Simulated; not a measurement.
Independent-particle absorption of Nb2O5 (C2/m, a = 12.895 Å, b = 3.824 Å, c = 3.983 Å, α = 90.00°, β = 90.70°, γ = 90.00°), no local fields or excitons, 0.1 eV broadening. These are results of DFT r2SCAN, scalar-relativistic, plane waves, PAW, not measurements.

Plane waves to 500 eV, a k mesh through Γ of 6×6×6 on the computed 7-atom cell and Gaussian smearing (0.02 eV); no spin polarisation. The spectrum is summed on a 9×9×9 mesh.

```yaml
crystal:
  lattice:
    - [6.44747, -1.91193, 0.00769]
    - [6.44747, 1.91193, 0.00769]
    - [-0.05359, 0.00000, 3.98238]
  atoms:
    - { symbol: Nb, position: [0.85365, 0.85365, 0.93349] }
    - { symbol: Nb, position: [0.14635, 0.14635, 0.06651] }
    - { symbol: O, position: [0.85121, 0.85121, 0.48794] }
    - { symbol: O, position: [0.14879, 0.14879, 0.51206] }
    - { symbol: O, position: [0.00000, 0.00000, 0.00000] }
    - { symbol: O, position: [0.68479, 0.68479, 0.00397] }
    - { symbol: O, position: [0.31521, 0.31521, 0.99603] }
```

photon energy (eV), ε2,zz and a bar:
```
      0.0       0.00
      0.4       0.00
      0.8       0.00
      1.2       0.00
      1.6       0.00
      2.0       0.00
      2.4       0.00
      2.8       0.00
      3.2       0.00
      3.6       0.09
      4.0       1.63 #####
      4.4       7.37 ######################
      4.8       7.24 ######################
      5.2       9.54 #############################
      5.6       8.95 ###########################
      6.0      10.04 ##############################
      6.4       5.88 ##################
      6.8       4.07 ############
      7.2       3.48 ##########
      7.6       3.68 ###########
      8.0       2.73 ########
      8.4       5.48 ################
      8.8       8.03 ########################
      9.2       5.05 ###############
      9.6       3.83 ###########
     10.0       3.02 #########
     10.4       2.35 #######
     10.8       1.75 #####
     11.2       1.62 #####
     11.6       1.59 #####
     12.0       1.48 ####
     12.4       1.51 #####
     12.8       1.19 ####
     13.2       1.11 ###
     13.6       1.26 ####
     14.0       1.07 ###
```

The strongest peak lies near 5.4 eV. ε∞ (xx, yy, zz) = 4.8, 4.7, 5.6.

Cost: 1 run of about 12 core-minutes, on Intel Xeon 6975P-C (Granite Rapids) (shared hosts).